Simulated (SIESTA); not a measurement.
## InAs under changes of volume

One of the cells (28.529 Å³/atom); the others are scaled copies at fixed shape and fractional positions:

```
In As
1.0
     4.31140    0.00000    0.00000
    -2.15570    3.73378    0.00000
     0.00000    0.00000    7.08879
In As
2 2
Direct
  0.33333 0.66667 0.00059
  0.66667 0.33333 0.50059
  0.33333 0.66667 0.37491
  0.66667 0.33333 0.87491
```

Measurements of this composition are mostly on another form, of space group No. 216.

- Program: SIESTA 5.4.2
- Functional: xPBE
- Potentials or basis: PseudoDojo 0.4 standard (PBE files)
- Basis: DZP (energy shift 0.002 Ry; radii capped at 9.5 bohr)
- Grid cutoff: 500 Ry
- Energy shift: 0.002 Ry
- k mesh: 7 × 7 × 4
- Occupations: fermi-dirac, width 0.05 eV
- Spin: no spin polarisation

| volume (Å³/atom) | energy over the lowest point (meV/atom) | pressure (GPa) | largest force (eV/Å) |
| --- | --- | --- | --- |
| 26.817 | 83.79 | 8.2 | 0.053 |
| 27.387 | 57.69 | 6.6 | 0.046 |
| 27.958 | 36.88 | 5.1 | 0.046 |
| 28.529 | 21.98 | 3.7 | 0.044 |
| 29.099 | ? | ? | ? |
| 29.670 | 3.76 | 1.5 | 0.028 |
| 30.240 | 0.00 | 0.6 | 0.026 |

Task: What does the run at 29.099 Å³/atom give?

Result: Energy over the lowest point 10.85 meV/atom; pressure 2.5 GPa; largest force 0.034 eV/Å.

Worked out: A Birch-Murnaghan fit of order 3 (a polynomial in V^(-2/3)) to the other rows has its minimum at 30.76 Å³/atom, just outside them, with B0 = V·E''(V) = 37 GPa and B' = 7.5 at fixed shape and positions, which overstates the stiffness. It gives 10.92 meV/atom at 29.099 Å³/atom, against the run's 10.85, and -dE/dV = 2.5 GPa, against 2.5.

Energies are extrapolated to zero smearing.

Caveats: semicore shells carry a single zeta, which can move pressures by several GPa and volumes by a few percent; the potentials were made for another functional, which shifts forces and pressure; the basis of atomic orbitals isn't converged, which shifts pressures, moduli and gaps.

Timing: 7 timed runs behind this (xPBE single point; inputs of 4 atoms) needed 72 to 85 s of wall time each (median 73 s), on one thread of AMD EPYC 7R43 (Zen 3). Launch command of the longest: `siesta InAs.fdf > InAs.out 2>&1`. The hosts were shared, so the times are rough.
